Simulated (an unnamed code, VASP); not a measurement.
# B26P27H (V_B-H) in two plane-wave programs

Wanted: the spread between two codes on one cell, functional and k mesh. The cell is taken from a series of runs on this material, whose earlier steps may have relaxed, scaled, displaced or heated it; both programs get it as it stands.

Program: the unnamed code. Level of theory: plane waves, with VASP 6.6.1 beside it; r2SCAN. Results are calculated unless marked as measured.

**1. The structure**

The cell holds 54 atoms: 26 B, 27 P and 1 H. Cell: a = 9.623 Å, b = 9.623 Å, c = 9.623 Å, α = 60.0°, β = 60.0°, γ = 60.0°. It derives from BP (BP (F-43m)). Nearest the centre at fractional (0.667, 0.333, 0.667): H54 at 0.70 Å, P46 at 1.97 Å, P40 at 1.97 Å, P38 at 1.97 Å, P37 at 2.09 Å, B25 at 3.18 Å, B19 at 3.19 Å, B5 at 3.19 Å. The cell carries charge −1.

As a file:

```xyz
54
Lattice="0.0000 6.8046 6.8046 6.8046 0.0000 6.8046 6.8046 6.8046 0.0000" Properties=species:S:1:pos:R:3 pbc="T T T"
B     0.0046    6.8018    6.8023
B     9.0755    9.0737   13.6050
B     4.5469   11.3382    6.8178
B     2.2711    6.8103    9.0699
B     4.5470    9.0909    9.0651
B     6.7956    4.5411    2.2682
B     4.5499    6.8087   11.3400
B     6.8092    9.0754   11.3333
B     9.0757    4.5389    4.5371
B     0.0037    2.2692    2.2674
B     2.2737    4.5387    2.2655
B    11.3411    6.8033    9.0671
B     2.2735    2.2830    4.5423
B     4.5363    4.5356    4.5301
B     6.8025    6.8011    4.5278
B     4.5399    2.2705    6.8019
B     6.8083    4.5406    6.8005
B     9.0780    6.8157    6.8146
B     6.8202   11.3287    4.5485
B     9.0698    6.8013   11.3328
B    11.3201    9.0652   11.3177
B     2.2700    4.5337    6.7945
B     4.5152    6.7862    6.7914
B     4.5471    4.5384    9.0694
B     6.8203    6.8221    9.0552
B     9.0749    9.0679    9.0655
P     3.4071    3.3938    3.3959
P     5.6788    5.6699    3.3967
P     7.9444    7.9470    3.4083
P     5.6740    3.4041    5.6656
P     7.9444    5.6818    5.6739
P    10.2102    7.9391    5.6658
P     7.9422    3.4050    7.9363
P    10.2118    5.6692    7.9251
P    12.4786    7.9388    7.9355
P     3.3922    5.6593    5.6695
P     5.5914    7.8744    5.6010
P     7.9623   10.2072    5.6798
P     5.6775    5.6809    7.9326
P     7.9626    7.9533    7.9346
P    10.2104   10.2107    7.9374
P     7.9327    5.6685   10.1997
P    10.1971    7.9425   10.1909
P    12.4821   10.2061   10.2118
P     3.4111    7.9458    7.9356
P     5.6868   10.2185    7.9456
P     7.9426   12.4719    7.9382
P     5.6762    7.9430   10.1930
P     7.9426   10.2115   10.1990
P    10.2143   12.4794   10.2061
P     7.9398    7.9386   12.4700
P    10.2156   10.2090   12.4772
P    12.4808   12.4660   12.4743
H     6.2967    8.7386    6.4659
```

**2. The unnamed code: single point, r2SCAN**

The unnamed code runs on its PAW soft_1 files.

A single point takes one fixed geometry, so differences don't come from the geometry; what else differs is listed under the comparison.

File input.yaml:

```yaml
crystal:
  checkpoint: "../qm1_M1.relax.run"
  host: checkpoint
total_charge: -1
basis:
  ecutwfc: 500
  xc_grid: 2
hamiltonian:
  xc: r2scan
  pseudopotentials: { kind: paw, paw: { folder: soft_1 } }
kpoints:
  mp_grid: { grid: [2, 2, 2], shift: [0.5, 0.5, 0.5] }
magnetization:
  spin_polarized: true
  initial_magnetization: 1
  spin_locking: { lock_magnetization: hard }
scf:
  occupations: { method: fixed }
  max_iter: 60
output:
  forces: true
  eigenvalues: true
  charged_corrections:
    epsilon: 9.31
    static_epsilon: 9.42
    defect_position: [0.666667, 0.333333, 0.666667]
  eigenstates: { localisation: true }
  populations: true
  efg: {}
checkpoint:
  read: "../qm1_M1.relax.run"
  write: "../qm1_M1.point.run"
  compress: false
  write_wavefunctions: false
  write_every: 100000
```

Launch:

```console
> dft run input.yaml --threads 4 --pin off --max-ram 7536MiB --backend cpu --events-out ev --progress --plain --runs-dir out
```

Numbers of over 12 decimals in the logs are rounded to 6 here.

The program printed:

```text
Warning: This run holds its total moment fixed (magnetization.spin_locking.lock_magnetization: hard) and mixes its density by anderson or broyden (scf.mixing.algorithm, typed or taken by auto). Slabs with a fixed moment have converged under broyden above another state at the same moment, at the default mixing steps and at smaller ones, and under scf.lower_state_search: standard, light or off a state that such a mixer [...]
crystal.checkpoint: the structure is that of <dir>, a `relax` run, at its step 8: its result, under r2scan at a charge of -1 e; 54 atoms read, 0 with a starting moment; crystal.structure_sha256 for this input is
Engine: dft, aarch64-unknown-linux-gnu
Pseudopotentials: kind: paw
Pseudopotential: B, paw, valence charge 3, recommended cutoff 500 eV (meta_gga), soft_1/B.paw
Pseudopotential: P, paw, valence charge 5, recommended cutoff 500 eV (meta_gga), soft_1/P.paw
Pseudopotential: H, paw, valence charge 1, recommended cutoff 500 eV (meta_gga), soft_1/H.paw
Functional definition: r2SCAN
  parameter k0 = 0.174
  parameter k1 = 0.065
  parameter a1 = 4.9479
  exchange = r2scan_x(k0 = k0, k1 = k1, a1 = a1)
  correlation = r2scan_c
Crystal: 54 atoms, lattice volume = 630.129 Å³
Basis set: ecut = 500 eV, 16049 PW (Γ), exchange–correlation on 144×144×144 points (8 copies of the dense FFT grid, shifted against one another)
Bands: 162, of which v1, the nominal top of the filled ones, is band 108 counted from 1 (107 counted from 0)
Symmetry: 1 space group operations
Space group: P1 (ITA 1), of the structure as read, at distance tolerance 8.6e-5 Å
Magnetic group: BNS 1.1 (UNI 1), of the structure as read, at distance tolerance 8.6e-5 Å
k-points: 4 of 8 (time reversal used)
Non-local potential: B, projectors of the file, l = 0: 2, l = 1: 2, l = 2: 1
Non-local potential: P, projectors of the file, l = 0: 2, l = 1: 2, l = 2: 1
Non-local potential: H, projectors of the file, l = 0: 2, l = 1: 1
PAW form: soft (Blöchl's): semilocal exchange-correlation on the pseudo side does not see the compensation charge
PAW frozen core: B, regenerated for the run's functional (the file was generated under x = pbe(κ = 0.804, μ = 0.219515), c = pbe(β = 0.066725))
PAW frozen core: P, regenerated for the run's functional (the file was generated under x = pbe(κ = 0.804, μ = 0.219515), c = pbe(β = 0.066725))
PAW one-centre angular grid: B, 302 points (default); XC on 223 of its mesh's 2233 points in the sphere
PAW one-centre angular grid: P, 302 points (default); XC on 160 Gauss nodes
PAW one-centre angular grid: H, 302 points (default); XC on 160 Gauss nodes
Initial density: read from a saved state, or passed on in memory by an earlier SCF of this step, an earlier step, the calling program or the single point that the run made first
Stability of the state it starts from, as read at its close in the collinear treatment: not read, because the mixer in use, unlike msr1, does not test its closes by its own steps (another_mixer); its run was given moments
Starting moments: Σ|m| = 1 μB on 54 of 54 sites; this step starts from the density that it was given
Initial wavefunctions: those read from a saved state, or passed on in memory by an earlier step or the calling program
Functional: x = r2scan, c = r2scan; τ floored in thin density (d = 2e-4 eV/Å³)
SCF iter   1: F=—  HF=-24596.676274 eV  |F-HF|=—  |Δ(HF+E_count)|=         —  Δρ=3.46e-7 (↑3.18e-7 ↓3.46e-7)  dr2=2.55e-9  dr2_τ=1.31e-11  dr2_m=2.52e-11  M=1.000 μB ∫|m|=1.096 μB  β_m=1.20  ethr=3.75e-12  ⟨swp⟩=3.6  Hψ=3063  notcnv=0
preconditioner: auto → Resta (q_TF=auto, 2.281 Å⁻¹)  ε∞=4.6  [insulator: Δε(μ)=0.139 eV  Ē_g=11.362 eV  n_scr=136 (ndim 8)  ℏωp=21.7 eV  f_vac=0.000  ε∞_Penn≈4.6]
spin=Collinear: Resta preconditioning applied to the charge; magnetization (m = ρ↑ − ρ↓) channel mixes plain (no charge-response kernel on spin).
SCF iter   2: F=-24596.676274 eV  HF=-24596.676274 eV  |F-HF|=5.57e-10  |Δ(HF+E_count)|=  6.40e-10  Δρ=2.56e-7 (↑2.46e-7 ↓2.56e-7)  dr2=1.48e-9  dr2_τ=6.88e-12  dr2_m=2.52e-12  M=1.000 μB ∫|m|=1.096 μB  ethr=1.19e-12  ⟨swp⟩=2.0  Hψ=1993  notcnv=0
SCF 1 converged in 2 iterations: F = -24596.676274 eV  dr2 = 1.48e-9
  greatest PAW one-centre occupation: 0.785 electrons in one spin orbital (limit 2), on the P atom at site 27 (counted from 0), in its partial waves of l = 0
[...]
atom  54  H  V_zz =    +1.454007   η = 0.0332   by run symmetry: allowed
            electrostatic potential = -43.434940 V   contact ρ = 2.813076 e/Å³   contact ρ_s (e/Å³): all electrons -0.005249, valence -0.005343
--- Charged-cell corrections in eV (Makov–Payne, q = -1.000 e, ε = 9.310 of the electrons, 9.420 with the ions) ---
  F (periodic)     = -24596.676274  (uncorrected; the corrections below are reported, never added to it)
  E_corr1          = +0.260537  (monopole, q²α_M/2εL)
  F Makov-Payne    = n/a  (the rows are of the electrons' constant alone; dft place-levels tells what screens the charge)
  no potential alignment in this run, which stands beside a crystal: run the host's input off dft write-host-input, and read the two finished runs by dft place-levels (neither reads a slab, a wire or a sheet, whose cell leaves a vacuum)
--- Band table (eV; the first three rows and the last of 8) ---
  k-point 0 ↑: bands = [... 104 lower, 8.4350, 8.4531, 9.7187, 9.7392, 10.8764, 10.9475, 10.9520, 11.2246, ... 50 higher]
  k-point 1 ↑: bands = [... 104 lower, 8.2376, 8.4226, 8.6561, 9.5179, 10.8219, 11.6874, 11.7821, 11.8175, ... 50 higher]
  k-point 2 ↑: bands = [... 104 lower, 8.2376, 8.4224, 8.6561, 9.5179, 10.8219, 11.6874, 11.7819, 11.8177, ... 50 higher]
  k-point 3 ↓: bands = [... 104 lower, 8.2980, 8.6006, 8.9469, 9.9955, 10.8262, 11.6932, 11.8037, 11.8354, ... 50 higher]
--- Löwdin populations: 54 sites ---
  site symbol       q [e]    m [muB]
     0      B      3.6420    -0.0004
     1      P      4.3010     0.0267
     2      B      3.6434     0.0002
     3      P      4.3044     0.0120
     4      B      3.6421     0.0171
     5      P      4.3119     0.0014
     6      B      3.6449     0.0025
     7      P      4.3141     0.0040
     8      B      3.6422     0.0170
     9      P      4.3119     0.0014
    10      B      3.6405    -0.0025
    11      P      4.3096     0.0021
    12      B      3.6496     0.0005
    13      P      4.3136     0.0012
    14      B      3.6421    -0.0004
    15      P      4.3011     0.0267
    16      B      3.6449     0.0025
    17      P      4.3141     0.0040
    18      B      3.6437     0.0002
    19      P      4.2995     0.0174
    20      B      3.6432    -0.0034
    21      P      4.3593     0.0013
    22      B      3.6438    -0.0010
    23      P      4.6362     0.2739
[...]
46      P      4.3177    -0.0002
    47      B      3.6460     0.0016
    48      P      4.3146     0.0032
    49      B      3.6377     0.0228
    50      P      4.3124    -0.0001
    51      B      3.6422    -0.0068
    52      P      4.3106     0.0001
    53      H      0.9593    -0.0014
  spilling = 0.008545 (of n_electrons = 215.000000)
```

Elapsed: 56 s, on 4 threads of Arm Neoverse V1, shared host; peak memory 2.9 GiB.

**3. VASP: single point, r2SCAN**

The same cell, functional and mesh now go to VASP, with its own data sets.

Lines of VASP's logs that name or quote its potential files are left out.

File INCAR:

```
SYSTEM = B26P27H
PREC = Accurate
ENCUT = 460
EDIFF = 1E-06
NELM = 200
ISMEAR = 0
SIGMA = 0.01
LREAL = Auto
ALGO = Normal
METAGGA = R2SCAN
LASPH = .TRUE.
NELECT = 215
NBANDS = 152
ISPIN = 2
MAGMOM = -0 0 0.01 0 0.01 0 0 -0 0 0 -0 -0 0.01 -0 0 -0 0 0.01 0.02 -0 0.01 -0 0.01 0 0.02 -0 0.01 0.01 0 0 0 0 0 0.01 0 0.01 0 0.09 0 0.09 0 0.02 0.01 0 0 0.06 0 0 0 0 0 0 0 0
LORBIT = 11
LWAVE = .FALSE.
LCHARG = .FALSE.
ISIF = 2
ISYM = 0
NUPDOWN = 1
GGA_COMPAT = .FALSE.
LMIXTAU = .TRUE.
KPAR = 4
```

File POSCAR:

```
B26P27H
1.0
    0.0000000000      6.8045562257      6.8045562257
    6.8045562257      0.0000000000      6.8045562257
    6.8045562257      6.8045562257      0.0000000000
B P H
26 27 1
Direct
    0.9992951189      0.0003688442      0.0003070465
    0.9995660621      0.9998359363      0.3339098923
    0.9999998551      0.0019528428      0.6662677200
    0.9999997013      0.3329219968      0.0008390766
    0.9999980521      0.3322164988      0.3360103029
    0.0010056170      0.3323258377      0.6663583189
    0.9992411574      0.6672959126      0.0013618669
    0.9992959558      0.6662481439      0.3344303745
    0.0000188739      0.6667564598      0.6670121984
    0.3330749796      0.0001377973      0.0004021222
    0.3329051047      0.0000339318      0.3341028265
    0.3328147394      0.9996868908      0.6669989650
    0.3344648153      0.3330729925      0.0010425710
    0.3328189709      0.3329330311      0.3337286031
    0.3325981052      0.3328104026      0.6668874037
    0.3330517543      0.6665550422      0.0006290089
    0.3330672659      0.6663391512      0.3342145186
    0.3345032795      0.6669673918      0.6671314484
    0.6655097941      0.0029430974      0.9993572320
    0.6660488702      0.9994230659      0.3334766281
    0.6659363577      0.9973161200      0.6662854188
    0.6655970454      0.3329247764      0.0006806387
    0.6659124525      0.3321606329      0.3313899678
    0.6657809670      0.6670575332      0.0011815465
    0.6655077691      0.6652539278      0.3370655213
    0.6656185627      0.6666465572      0.6670035660
    0.2485521411      0.2505042670      0.2501985713
    0.2489364680      0.2502503505      0.5843133645
    0.2506245985      0.2502541541      0.9172626252
    0.2495101601      0.5831056218      0.2507537200
    0.2506615300      0.5831762047      0.5843361364
    0.2494427176      0.5832000386      0.9172936649
    0.2497634455      0.9165614422      0.2506311409
    0.2485468289      0.9161297144      0.5845951245
    0.2495111512      0.9166876487      0.9171761178
    0.5831801893      0.2500078836      0.2485102050
    0.5793220841      0.2438067640      0.5779072207
    0.5823096614      0.2523935099      0.9177513650
    0.5831339506      0.5826379961      0.2517299417
    0.5823493210      0.5837175138      0.5864726205
    0.5832638641      0.5832190981      0.9173033503
    0.5831006157      0.9158552159      0.2499429889
    0.5831633109      0.9144967286      0.5840673368
    0.5831223621      0.9176011389      0.9167658453
    0.9163211506      0.2498926788      0.2514007394
    0.9168334146      0.2508540712      0.5848776035
    0.9161192529      0.2504834111      0.9167579722
    0.9155498575      0.5824110127      0.2517592773
    0.9161417620      0.5827093830      0.5845368034
    0.9163841895      0.5835112884      0.9175908486
    0.9162104923      0.9163835317      0.2504554161
    0.9163477497      0.9173111761      0.5839739400
    0.9155278451      0.9176983135      0.9164812318
    0.6545444533      0.2956863736      0.6296799444
```

File KPOINTS:

```
Points of the shifted mesh
8
Reciprocal
 0.2500000000  0.2500000000  0.2500000000 1
 0.2500000000  0.2500000000  0.7500000000 1
 0.2500000000  0.7500000000  0.2500000000 1
 0.2500000000  0.7500000000  0.7500000000 1
 0.7500000000  0.2500000000  0.2500000000 1
 0.7500000000  0.2500000000  0.7500000000 1
 0.7500000000  0.7500000000  0.2500000000 1
 0.7500000000  0.7500000000  0.7500000000 1
```

PAW data sets: B, P and H (PBE family, release 64).

Launch:

```console
> mpirun -np 8 vasp_std
```

The program printed:

```text
[banner, memory and clock lines left out]
running    8 mpi-ranks, on    1 nodes
[...]
|                                                                             |
|           W    W    AA    RRRRR   N    N  II  N    N   GGGG   !!!           |
|           W    W   A  A   R    R  NN   N  II  NN   N  G    G  !!!           |
|           W    W  A    A  R    R  N N  N  II  N N  N  G       !!!           |
|           W WW W  AAAAAA  RRRRR   N  N N  II  N  N N  G  GGG   !            |
|           WW  WW  A    A  R   R   N   NN  II  N   NN  G    G                |
|           W    W  A    A  R    R  N    N  II  N    N   GGGG   !!!           |
|                                                                             |
|     For optimal performance we recommend to set                             |
|       NCORE = 2 up to number-of-cores-per-socket                            |
|     NCORE specifies how many cores store one orbital (NPAR=cpu/NCORE).      |
|     This setting can greatly improve the performance of VASP for DFT.       |
[...]
DAV:   5    -0.502646603698E+03   -0.30855E-01   -0.30763E-01  6072   0.110E+00BRMIX: very serious problems
 the old and the new charge density differ
 old charge density:   214.00000 new  215.00000
BRMIX: very serious problems
 the old and the new charge density differ
 old charge density:   214.00000 new  215.00000
BRMIX: very serious problems
 the old and the new charge density differ
 old charge density:   214.00000 new  215.00000
BRMIX: very serious problems
 the old and the new charge density differ
 old charge density:   214.00000 new  215.00000
    0.411E+01
DAV:   6    -0.472827665069E+03    0.29819E+02   -0.26980E+01  5536   0.110E+01    0.250E+01
DAV:   7    -0.444569791628E+03    0.28258E+02   -0.61662E+00  5976   0.592E+00    0.536E+00
DAV:   8    -0.449844510524E+03   -0.52747E+01   -0.98884E+00  5256   0.755E+00    0.258E+00
DAV:   9    -0.451894426004E+03   -0.20499E+01   -0.10887E+00  5504   0.301E+00    0.154E+00
[...]
DAV:  16    -0.452021847645E+03   -0.10199E-04   -0.13232E-04  5880   0.292E-02    0.290E-02
DAV:  17    -0.452021855531E+03   -0.78859E-05   -0.97514E-06  5840   0.839E-03    0.311E-02
DAV:  18    -0.452021855179E+03    0.35138E-06   -0.28844E-07  3192   0.142E-03
   1 F= -.45202186E+03 E0= -.45202154E+03  d E =-.625031E-03  mag=     1.0001
```

OUTCAR, selected parts (step 3):

```text
  FREE ENERGIE OF THE ION-ELECTRON SYSTEM (eV)
  ---------------------------------------------------
  free  energy   TOTEN  =      -452.0218551793 eV

  energy  without entropy=     -452.0212301480  energy(sigma->0) =     -452.02154266

 magnetization (x)
# of ion       s       p       d       tot
------------------------------------------
    1       -0.000  -0.000   0.000  -0.000
    2       -0.000   0.000   0.000   0.000
    3        0.001   0.019   0.000   0.021
    4        0.000   0.002   0.000   0.002
    5        0.001   0.010   0.000   0.011
    6       -0.000  -0.000   0.000  -0.000
    7       -0.000   0.001   0.000   0.001
    8       -0.000  -0.000   0.000  -0.000
    9        0.000   0.001   0.000   0.001
   10       -0.000   0.000   0.000   0.000
   11       -0.000  -0.000   0.000  -0.001
   12       -0.000  -0.000   0.000  -0.000
   13        0.000   0.010   0.000   0.010
[...]
--------------------------------------------------
tot          0.059   0.542   0.000   0.601

[... 1 further part left out ...]
```

The run ends at a pressure of 3.16 GPa, with forces up to 0.16 eV/Å.

**4. Comparison**

Known differences besides the potentials themselves: VASP starts from the moments at which the unnamed code ended; VASP keeps PBE cores, the unnamed code makes them for the functional; fixed occupations in the unnamed code, narrow Gaussian smearing in VASP; the cutoff is 500 eV in the unnamed code and 460 eV in VASP (PREC = Accurate, projectors in real space); site moments are counted in spheres of each program's own size. Total energies have different zeros and are not compared.

The two programs side by side:

```
                             quantity  unnamed  VASP  difference
total moment, fixed by the input (μB)    1.00  1.00        0.00
                   moment on P40 (μB)    0.09  0.15       -0.06
                   moment on P38 (μB)    0.09  0.12       -0.02
                   moment on P46 (μB)    0.06  0.10       -0.04
```

Forces on 7 of the 54 atoms, those with the largest forces and the largest differences (eV/Å; atoms numbered as in POSCAR):

```
atom         unnamed x, y, z           VASP x, y, z
  B3   0.004, -0.003, -0.003  0.081, -0.064, -0.093
 B13   0.000, -0.001, -0.004   0.048, 0.073, -0.067
 B18   0.003, -0.001, -0.004  0.001, -0.007, -0.080
 P34    -0.003, 0.002, 0.005   -0.045, 0.031, 0.119
 P40    -0.004, 0.000, 0.002   -0.072, 0.048, 0.130
 P46     0.000, 0.005, 0.002  -0.016, -0.057, 0.146
 H54  -0.007, -0.006, -0.006  0.012, -0.043, -0.071
```

The forces differ by 29 meV/Å r.m.s., where the r.m.s. force is 0.002 eV/Å in the unnamed code and 0.030 eV/Å in VASP: the atoms lie near their places of rest in the unnamed code, so a percentage would say little (all taken over all components). The cell carries a charge of -1 e against a uniform background, so its pressure also hangs on how the neutralising background is counted, and in a defect's cell a gap may be the spacing between its levels.

**5. Outcome**

| Quantity | Value |
| --- | --- |
| r.m.s. force difference (single point, r2SCAN) | 29 meV/Å |

**Reading.** The r.m.s. force difference is 29 meV/Å (single point, r2SCAN), beyond the 12 meV/Å picked in this series as the mark of a large difference. What causes the difference of the single point, r2SCAN pair stays open here. Such differences can come from data sets, numerical settings and the points named under the comparisons, not from the functional's error against experiment.

[Lines on the potential files, build, host, timing and source positions are cut from VASP's logs without a mark.]

[Logs are printed without paths, hosts, clocks, repeated set-up lines and the standing remarks that a program may print on its own settings, such as how far it seeks lower states.]

[Hosts, paths, dates, database ids (printed as entryN), source tags and the programs' standing remarks are cut or masked in the printed files.]

[VASP runs that did not converge can be left out without a line of their own.]
